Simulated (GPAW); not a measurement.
# SnTe (F-43m) in GPAW: notebook, part 3 of 3

GPAW 26.7.0.

**4. Relaxation of cell and atoms, PBEsol, target pressure 5 GPa, at which the enthalpy is minimised**

The input, run.py:

```python
from ase import Atoms
from ase.filters import FrechetCellFilter
from ase.io import write
from ase.optimize import BFGS
from ase.units import GPa
from gpaw import GPAW, PW, setup_paths

setup_paths.insert(0, '.')

atoms = Atoms(['Te', 'Sn'],
              cell=[[0.0, 3.611146, 3.611146],
                    [3.611146, 0.0, 3.611146],
                    [3.611146, 3.611146, 0.0]],
              scaled_positions=[[0.25, 0.25, 0.25],
                                [0.0, 0.0, 0.0]],
              pbc=True)

calc = GPAW(mode=PW(600),
            xc='PBEsol',
            kpts={'size': (7, 7, 7), 'gamma': True},
            occupations={'name': 'fermi-dirac', 'width': 0.05},
            nbands=19,
            convergence={'density': 1e-05, 'forces': 0.0001},
            maxiter=150,
            txt='gpaw.txt')
atoms.calc = calc
opt = BFGS(FrechetCellFilter(atoms, scalar_pressure=5 * GPa), trajectory='relax.traj', logfile='-')
done = opt.run(fmax=0.02, steps=60)
calc.write('gs.gpw')
write('result.traj', atoms)
print('Converged:', done)
print('Cell:', atoms.cell.cellpar().round(4))
print('Volume:', round(atoms.get_volume(), 4))
print(atoms.get_scaled_positions().round(5))
```

Potentials or basis: PAW data sets generated in the run's folder for this functional, pw.

Run with:

```bash
$ gpaw-setup -f PBEsol Sn Te
$ OMP_NUM_THREADS=1 python run.py
```

gpaw.txt:

```text
__  _  _
 | _ |_)|_||  |
 |__||  | ||/\| - 26.7.0

Input parameters:
  mode=PW(ecut=600.0),
  convergence={'density': 1e-05, 'forces': 0.0001},
  kpts=MonkhorstPack(size=(7, 7, 7), gamma=True),
  maxiter=150,
  nbands=19,
  occupations=Occupations(name='fermi-dirac', width=0.05),
  xc=XC(name='PBEsol')

Diagonalizing LCAO Hamiltonian
Converting LCAO to pw mode

             Te

       Sn

Atoms  # Å, Bohr magnetons
|   | symbol |        x |        y |        z |    initial magnetic moments |
|---|--------|----------|----------|----------|-----------------------------|
| 0 |     Te | 1.805573 | 1.805573 | 1.805573 | ( 0.0000,  0.0000,  0.0000) |
| 1 |     Sn | 0.000000 | 0.000000 | 0.000000 | ( 0.0000,  0.0000,  0.0000) |

Unit cell  # Å
| periodic |        x |        y |        z |  lengths |    angles |
|----------|----------|----------|----------|----------|-----------|
|      yes | 0.000000 | 3.611146 | 3.611146 | 5.106932 | 60.000000 |
|      yes | 3.611146 | 0.000000 | 3.611146 | 5.106932 | 60.000000 |
|      yes | 3.611146 | 3.611146 | 0.000000 | 5.106932 | 60.000000 |

Number of symmetries: 24
Symmetry operations  # r_c * U_cc + t_c -> r_c
|    | kind |            matrix            |
|----|------|------------------------------|
|  0 |  E   |  1, 0, 0,  0, 1, 0,  0, 0, 1 |
|  1 |  σ   |  1, 0, 0,  0, 0, 1,  0, 1, 0 |
|  2 |  σ   |  1, 0,-1,  0, 1,-1,  0, 0,-1 |
|  3 |  C3  |  1, 0,-1,  0, 0,-1,  0, 1,-1 |
|  4 |  C3  |  1,-1, 0,  0,-1, 1,  0,-1, 0 |
|  5 |  σ   |  1,-1, 0,  0,-1, 0,  0,-1, 1 |
|  6 |  σ   |  0, 1, 0,  1, 0, 0,  0, 0, 1 |
|  7 |  C3  |  0, 1, 0,  0, 0, 1,  1, 0, 0 |
|  8 |  C2  |  0, 1,-1,  1, 0,-1,  0, 0,-1 |
|  9 |  S4  |  0, 1,-1,  0, 0,-1,  1, 0,-1 |
| 10 |  C3  |  0, 0, 1,  1, 0, 0,  0, 1, 0 |
| 11 |  σ   |  0, 0, 1,  0, 1, 0,  1, 0, 0 |
| 12 |  S4  |  0, 0,-1,  1, 0,-1,  0, 1,-1 |
| 13 |  C3  |  0, 0,-1,  0, 1,-1,  1, 0,-1 |
[... 181 lines left out ...]
|          2 |       -18.995 |     2.000 |
|          3 |       -18.985 |     2.000 |
|          4 |       -18.985 |     2.000 |
|          5 |        -8.826 |     2.000 |
|          6 |        -2.491 |     2.000 |
|          7 |         0.776 |     2.000 |
[... 9 lines left out ...]
|         17 |        10.256 |     0.000 |
|         18 |        10.256 |     0.000 |

Gap: 0.284 eV
Transition (v -> c):
  (s=0, k=9, n=9, [0.43, 0.29, -0.29]) -> (s=0, k=16, n=10, [0.43, 0.43, 0.00])
Direct/indirect transitions are different
Direct gap: 0.785 eV
Transition at: (s=0, k=16, n=9, [0.43, 0.43, 0.00])

Stress tensor  # eV/Ang^3
|         x |        y |         z |
|-----------|----------|-----------|
|  0.009379 | 0.000000 | -0.000000 |
|  0.000000 | 0.009379 |  0.000000 |
| -0.000000 | 0.000000 |  0.009379 |

Forces  # eV/Ang
|       x |        y |       z |
|---------|----------|---------|
| 0.00000 | -0.00000 | 0.00000 |  # Te   0
| 0.00000 | -0.00000 | 0.00000 |  # Sn   1

Interpolating wave functions to new cell

             Te

       Sn

Atoms  # Å, Bohr magnetons
|   | symbol |        x |         y |        z |    initial magnetic moments |
|---|--------|----------|-----------|----------|-----------------------------|
| 0 |     Te | 1.781091 |  1.781091 | 1.781091 | ( 0.0000,  0.0000,  0.0000) |
| 1 |     Sn | 0.000000 | -0.000000 | 0.000000 | ( 0.0000,  0.0000,  0.0000) |

Unit cell  # Å
| periodic |         x |         y |        z |  lengths |    angles |
|----------|-----------|-----------|----------|----------|-----------|
|      yes | -0.000000 |  3.562183 | 3.562183 | 5.037687 | 60.000000 |
|      yes |  3.562183 | -0.000000 | 3.562183 | 5.037687 | 60.000000 |
|      yes |  3.562183 |  3.562183 | 0.000000 | 5.037687 | 60.000000 |

Number of symmetries: 24
Symmetry operations  # r_c * U_cc + t_c -> r_c
|    | kind |            matrix            |
|----|------|------------------------------|
|  0 |  E   |  1, 0, 0,  0, 1, 0,  0, 0, 1 |
|  1 |  σ   |  1, 0, 0,  0, 0, 1,  0, 1, 0 |
|  2 |  σ   |  1, 0,-1,  0, 1,-1,  0, 0,-1 |
|  3 |  C3  |  1, 0,-1,  0, 0,-1,  0, 1,-1 |
|  4 |  C3  |  1,-1, 0,  0,-1, 1,  0,-1, 0 |
|  5 |  σ   |  1,-1, 0,  0,-1, 0,  0,-1, 1 |
|  6 |  σ   |  0, 1, 0,  1, 0, 0,  0, 0, 1 |
|  7 |  C3  |  0, 1, 0,  0, 0, 1,  1, 0, 0 |
|  8 |  C2  |  0, 1,-1,  1, 0,-1,  0, 0,-1 |
|  9 |  S4  |  0, 1,-1,  0, 0,-1,  1, 0,-1 |
| 10 |  C3  |  0, 0, 1,  1, 0, 0,  0, 1, 0 |
| 11 |  σ   |  0, 0, 1,  0, 1, 0,  1, 0, 0 |
| 12 |  S4  |  0, 0,-1,  1, 0,-1,  0, 1,-1 |
| 13 |  C3  |  0, 0,-1,  0, 1,-1,  1, 0,-1 |
[... 181 lines left out ...]
|          2 |       -18.655 |     2.000 |
|          3 |       -18.642 |     2.000 |
|          4 |       -18.642 |     2.000 |
|          5 |        -8.702 |     2.000 |
|          6 |        -2.036 |     2.000 |
|          7 |         1.019 |     2.000 |
[... 9 lines left out ...]
|         17 |        10.595 |     0.000 |
|         18 |        10.595 |     0.000 |

Gap: 0.185 eV
Transition (v -> c):
  (s=0, k=9, n=9, [0.43, 0.29, -0.29]) -> (s=0, k=16, n=10, [0.43, 0.43, 0.00])
Direct/indirect transitions are different
Direct gap: 0.741 eV
Transition at: (s=0, k=16, n=9, [0.43, 0.43, 0.00])

Stress tensor  # eV/Ang^3
|         x |         y |         z |
|-----------|-----------|-----------|
|  0.003578 |  0.000000 | -0.000000 |
|  0.000000 |  0.003578 | -0.000000 |
| -0.000000 | -0.000000 |  0.003578 |

Forces  # eV/Ang
|       x |        y |       z |
|---------|----------|---------|
| 0.00000 | -0.00000 | 0.00000 |  # Te   0
| 0.00000 | -0.00000 | 0.00000 |  # Sn   1

Interpolating wave functions to new cell

            Te

       Sn

Atoms  # Å, Bohr magnetons
|   | symbol |        x |         y |        z |    initial magnetic moments |
|---|--------|----------|-----------|----------|-----------------------------|
| 0 |     Te | 1.671780 |  1.671780 | 1.671780 | ( 0.0000,  0.0000,  0.0000) |
| 1 |     Sn | 0.000000 | -0.000000 | 0.000000 | ( 0.0000,  0.0000,  0.0000) |
[... 229 lines left out ...]
Stress tensor  # eV/Ang^3
|         x |         y |         z |
|-----------|-----------|-----------|
| -0.038090 |  0.000000 | -0.000000 |
|  0.000000 | -0.038090 | -0.000000 |
| -0.000000 | -0.000000 | -0.038090 |

Forces  # eV/Ang
|       x |       y |        z |
|---------|---------|----------|
| 0.00000 | 0.00000 |  0.00000 |  # Te   0
| 0.00000 | 0.00000 | -0.00000 |  # Sn   1

Interpolating wave functions to new cell

            Te

       Sn

Atoms  # Å, Bohr magnetons
|   | symbol |        x |         y |         z |    initial magnetic moments |
|---|--------|----------|-----------|-----------|-----------------------------|
| 0 |     Te | 1.686735 |  1.686735 |  1.686735 | ( 0.0000,  0.0000,  0.0000) |
| 1 |     Sn | 0.000000 | -0.000000 | -0.000000 | ( 0.0000,  0.0000,  0.0000) |

Unit cell  # Å
| periodic |        x |        y |         z |  lengths |    angles |
|----------|----------|----------|-----------|----------|-----------|
|      yes | 0.000000 | 3.373469 |  3.373469 | 4.770806 | 60.000000 |
|      yes | 3.373469 | 0.000000 |  3.373469 | 4.770806 | 60.000000 |
|      yes | 3.373469 | 3.373469 | -0.000000 | 4.770806 | 60.000000 |

Number of symmetries: 24
Symmetry operations  # r_c * U_cc + t_c -> r_c
|    | kind |            matrix            |
|----|------|------------------------------|
|  0 |  E   |  1, 0, 0,  0, 1, 0,  0, 0, 1 |
|  1 |  σ   |  1, 0, 0,  0, 0, 1,  0, 1, 0 |
|  2 |  σ   |  1, 0,-1,  0, 1,-1,  0, 0,-1 |
|  3 |  C3  |  1, 0,-1,  0, 0,-1,  0, 1,-1 |
|  4 |  C3  |  1,-1, 0,  0,-1, 1,  0,-1, 0 |
|  5 |  σ   |  1,-1, 0,  0,-1, 0,  0,-1, 1 |
|  6 |  σ   |  0, 1, 0,  1, 0, 0,  0, 0, 1 |
|  7 |  C3  |  0, 1, 0,  0, 0, 1,  1, 0, 0 |
[... 208 lines left out ...]
Stress tensor  # eV/Ang^3
|         x |         y |         z |
|-----------|-----------|-----------|
| -0.030311 | -0.000000 | -0.000000 |
| -0.000000 | -0.030311 | -0.000000 |
| -0.000000 | -0.000000 | -0.030311 |

Forces  # eV/Ang
|        x |        y |        z |
|----------|----------|----------|
| -0.00000 |  0.00000 | -0.00000 |  # Te   0
|  0.00000 | -0.00000 |  0.00000 |  # Sn   1

Interpolating wave functions to new cell

            Te

       Sn

Atoms  # Å, Bohr magnetons
|   | symbol |        x |         y |        z |    initial magnetic moments |
|---|--------|----------|-----------|----------|-----------------------------|
| 0 |     Te | 1.684963 |  1.684963 | 1.684963 | ( 0.0000,  0.0000,  0.0000) |
| 1 |     Sn | 0.000000 | -0.000000 | 0.000000 | ( 0.0000,  0.0000,  0.0000) |
[... 226 lines left out ...]
Stress tensor  # eV/Ang^3
|         x |         y |         z |
|-----------|-----------|-----------|
| -0.031191 | -0.000000 | -0.000000 |
| -0.000000 | -0.031191 | -0.000000 |
| -0.000000 | -0.000000 | -0.031191 |

Forces  # eV/Ang
|        x |       y |       z |
|----------|---------|---------|
| -0.00000 | 0.00000 | 0.00000 |  # Te   0
|  0.00000 | 0.00000 | 0.00000 |  # Sn   1

# Writing to gs.gpw (mode='')
```

It took 85 s on 1 thread of Arm Neoverse V2, shared host; peak memory 0.25 GiB.

What came out:

| Quantity | Value |
| --- | --- |
| Free energy | -7.7207 eV |
| Relaxed volume | 38.27 Å³/atom |
| Relaxed cell | a = 4.766 Å, b = 4.766 Å, c = 4.766 Å, α = 60.00°, β = 60.00°, γ = 60.00° |
| Space group after relaxing (to 0.05 Å) | F-43m (No. 216) |
| Energy change on relaxing (the enthalpy is what falls) | +69.5 meV/atom |
| Ionic steps | 5 |
| Pressure after relaxing | 5.0 GPa |
| Band gap on the k mesh | none (metal or under the smearing width) |

The path:
```
step  energy change (eV)  largest force (eV/Å)  pressure (GPa)  volume (Å³)
   1              0.0000                0.0000           -1.50        94.18
   2             -0.0239                0.0000           -0.57        90.40
   3              0.2008                0.0000            6.10        74.76
   4              0.1314                0.0000            4.86        76.78
   5              0.1389                0.0000            5.00        76.54
```

Final structure:
```
CELL_PARAMETERS angstrom
0.00000 3.36993 3.36993
3.36993 0.00000 3.36993
3.36993 3.36993 0.00000
ATOMIC_POSITIONS crystal
Te 0.25000 0.25000 0.25000
Sn 0.00000 0.00000 0.00000
```

Levels at points of the mesh, in eV from the Fermi level:
```
           k point  band 6  band 7  band 8  band 9  band 10  band 11  band 12  band 13  band 14  band 15
(0.00, 0.00, 0.00)  -12.75   -4.54   -2.44   -2.44    -2.44     0.82     0.82     0.82     3.93     6.50
```

Caveat: the real-space grid changes only in steps as the cell moves; the volume moved by over 15 % at a fixed basis, so the end points are rough.

**5. Relaxation of cell and atoms, PBEsol, target pressure 10 GPa, at which the enthalpy is minimised**

Edit run.py of step 4 so:

```diff
@@ -26,3 +26,3 @@
 atoms.calc = calc
-opt = BFGS(FrechetCellFilter(atoms, scalar_pressure=5 * GPa), trajectory='relax.traj', logfile='-')
+opt = BFGS(FrechetCellFilter(atoms, scalar_pressure=10 * GPa), trajectory='relax.traj', logfile='-')
 done = opt.run(fmax=0.02, steps=60)
```

Run with:

```bash
$ gpaw-setup -f PBEsol Sn Te
$ OMP_NUM_THREADS=1 python run.py
```

Wall time 86 s (1 thread of Arm Neoverse V2, shared host); peak memory 0.26 GiB.

It converged, with:

| Quantity | Value |
| --- | --- |
| Free energy | -7.4059 eV |
| Relaxed volume | 34.83 Å³/atom |
| Relaxed cell | a = 4.619 Å, b = 4.619 Å, c = 4.619 Å, α = 60.00°, β = 60.00°, γ = 60.00° |
| Space group after relaxing (to 0.05 Å) | F-43m (No. 216) |
| Energy change on relaxing (the enthalpy is what falls) | +227.3 meV/atom |
| Ionic steps | 5 |
| Pressure after relaxing | 10.0 GPa |
| Band gap on the k mesh | none (metal or under the smearing width) |

The path:
```csv
step,energy change (eV),largest force (eV/Å),pressure (GPa),volume (Å³)
1,0.0000,0.0000,-1.50,94.18
2,-0.0262,0.0000,0.24,87.60
3,0.6620,0.0000,12.82,66.75
4,0.4276,0.0000,9.60,70.11
5,0.4546,0.0000,9.99,69.67
```

Final structure:
```yaml
crystal:
  lattice:
    - [0.00000, 3.26589, 3.26589]
    - [3.26589, 0.00000, 3.26589]
    - [3.26589, 3.26589, 0.00000]
  atoms:
    - { symbol: Te, position: [0.25000, 0.25000, 0.25000] }
    - { symbol: Sn, position: [0.00000, 0.00000, 0.00000] }
```

Levels at points of the mesh, in eV from the Fermi level:
```
           k point  band 8  band 9  band 10  band 11  band 12  band 13
(0.00, 0.00, 0.00)   -2.69   -2.69    -2.69     0.68     0.68     0.68
```

Caveat: the real-space grid changes only in steps as the cell moves; the volume moved by over 15 % at a fixed basis, so the end points are rough. Spin-orbit coupling is left out, which matters for the levels of Te.

**6. Relaxation of cell and atoms, PBEsol, target pressure 20 GPa, at which the enthalpy is minimised**

Edit run.py of step 5 so:

```diff
@@ -26,3 +26,3 @@
 atoms.calc = calc
-opt = BFGS(FrechetCellFilter(atoms, scalar_pressure=10 * GPa), trajectory='relax.traj', logfile='-')
+opt = BFGS(FrechetCellFilter(atoms, scalar_pressure=20 * GPa), trajectory='relax.traj', logfile='-')
 done = opt.run(fmax=0.02, steps=60)
```

Potentials or basis: PAW data sets generated in the run's folder for this functional, pw.

Run with:

```bash
$ gpaw-setup -f PBEsol Sn Te
$ OMP_NUM_THREADS=1 python run.py
```

It took 60 s on 1 thread of Arm Neoverse V2, shared host; peak memory 0.21 GiB.

It converged, with:

* Free energy: -6.6412 eV
* Relaxed volume: 30.62 Å³/atom
* Relaxed cell: a = 4.424 Å, b = 4.424 Å, c = 4.424 Å, α = 60.00°, β = 60.00°, γ = 60.00°
* Space group after relaxing (to 0.05 Å): F-43m (No. 216)
* Energy change on relaxing (the enthalpy is what falls): +610.0 meV/atom
* Ionic steps: 4
* Pressure after relaxing: 19.9 GPa
* Band gap on the k mesh: none (metal or under the smearing width)

Step by step:
```tsv
step	energy change (eV)	largest force (eV/Å)	pressure (GPa)	volume (Å³)
1	0.0000	0.0000	-1.50	94.18
2	0.0132	0.0000	2.16	82.25
3	1.2575	0.0000	20.40	60.93
4	1.2201	0.0000	19.94	61.23
```

Final structure:
```
Te Sn
1.0
     0.00000    3.12832    3.12832
     3.12832    0.00000    3.12832
     3.12832    3.12832    0.00000
Te Sn
1 1
Cartesian
  1.5642 1.5642 1.5642
  0.0000 0.0000 0.0000
```

Levels at points of the mesh, in eV from the Fermi level:
```tsv
k point	band 8	band 9	band 10	band 11	band 12	band 13
(0.00, 0.00, 0.00)	-2.95	-2.95	-2.95	0.56	0.56	0.56
```

Caveat: the real-space grid changes only in steps as the cell moves; the volume moved by over 15 % at a fixed basis, so the end points are rough.

**7. Relaxation of cell and atoms, PBEsol, target pressure 30 GPa, at which the enthalpy is minimised**

Edit run.py of step 6 so:

```diff
@@ -26,3 +26,3 @@
 atoms.calc = calc
-opt = BFGS(FrechetCellFilter(atoms, scalar_pressure=20 * GPa), trajectory='relax.traj', logfile='-')
+opt = BFGS(FrechetCellFilter(atoms, scalar_pressure=30 * GPa), trajectory='relax.traj', logfile='-')
 done = opt.run(fmax=0.02, steps=60)
```

Run with:

```bash
$ gpaw-setup -f PBEsol Sn Te
$ OMP_NUM_THREADS=1 python run.py
```

Wall time 68 s (1 thread of Arm Neoverse V2, shared host); peak memory 0.22 GiB.

Results (log left out):

```
Free energy                                            : -5.7945 eV
Relaxed volume                                         : 27.87 Å³/atom
Relaxed cell                                           : a = 4.288 Å, b = 4.288 Å, c = 4.288 Å, α = 60.00°, β = 60.00°, γ = 60.00°
Space group after relaxing (to 0.05 Å)                 : F-43m (No. 216)
Energy change on relaxing (the enthalpy is what falls) : +1035.2 meV/atom
Ionic steps                                            : 5
Pressure after relaxing                                : 30.0 GPa
Band gap on the k mesh                                 : none (metal or under the smearing width)
```

Step by step:
```tsv
step	energy change (eV)	largest force (eV/Å)	pressure (GPa)	volume (Å³)
1	0.0000	0.0000	-1.50	94.18
2	0.1181	0.0000	4.60	77.23
3	1.8061	0.0000	26.92	57.21
4	2.1064	0.0000	30.41	55.54
5	2.0704	0.0000	30.00	55.73
```

Final structure:
```cif
data_structure
_symmetry_space_group_name_H-M 'P 1'
_symmetry_Int_Tables_number 1
_cell_length_a 4.2876
_cell_length_b 4.2876
_cell_length_c 4.2876
_cell_angle_alpha 60.000
_cell_angle_beta 60.000
_cell_angle_gamma 60.000
_cell_volume 55.73
loop_
_atom_site_label
_atom_site_type_symbol
_atom_site_fract_x
_atom_site_fract_y
_atom_site_fract_z
_atom_site_occupancy
Te1 Te 0.25000 0.25000 0.25000 1
Sn1 Sn 0.00000 0.00000 0.00000 1
```

Levels at points of the mesh, in eV from the Fermi level:
| k point | band 6 | band 7 | band 8 | band 9 | band 10 | band 11 | band 12 | band 13 | band 14 | band 15 |
| --- | --- | --- | --- | --- | --- | --- | --- | --- | --- | --- |
| (0.00, 0.00, 0.00) | -15.23 | -3.16 | -3.16 | -3.16 | -3.09 | 0.41 | 0.41 | 0.41 | 3.86 | 6.67 |

Caveat: the real-space grid changes only in steps as the cell moves; the volume moved by over 15 % at a fixed basis, so the end points are rough. Spin-orbit coupling is left out, which matters for the levels of Te.

**8. Overview**

```tsv
cell	target pressure	gap on the mesh (eV)	pressure (GPa)
relaxed	-	0.12	0.1
relaxed to 2 GPa	2 GPa	none	2.0
relaxed to 5 GPa	5 GPa	none	5.0
relaxed to 10 GPa	10 GPa	none	10.0
relaxed to 20 GPa	20 GPa	none	19.9
relaxed to 30 GPa	30 GPa	none	30.0
```

Alike in all rows: task relaxation of cell and atoms; level PBEsol; potentials or basis PAW data sets generated in the run's folder for this functional, pw; no spin polarisation; k mesh 7 × 7 × 7; cutoff (eV) 600; smearing fermi-dirac 0.05 eV.

Caveats: the real-space grid changes only in steps as the cell moves; the volume moved by over 15 % at a fixed basis, so the end points are rough (some runs); spin-orbit coupling is left out, which moves the levels of the heavy elements (some runs); an odd mesh through Γ misses points on the zone boundary, where band edges often lie (some runs).

Absolute energies hang on the potentials; compare differences alone.
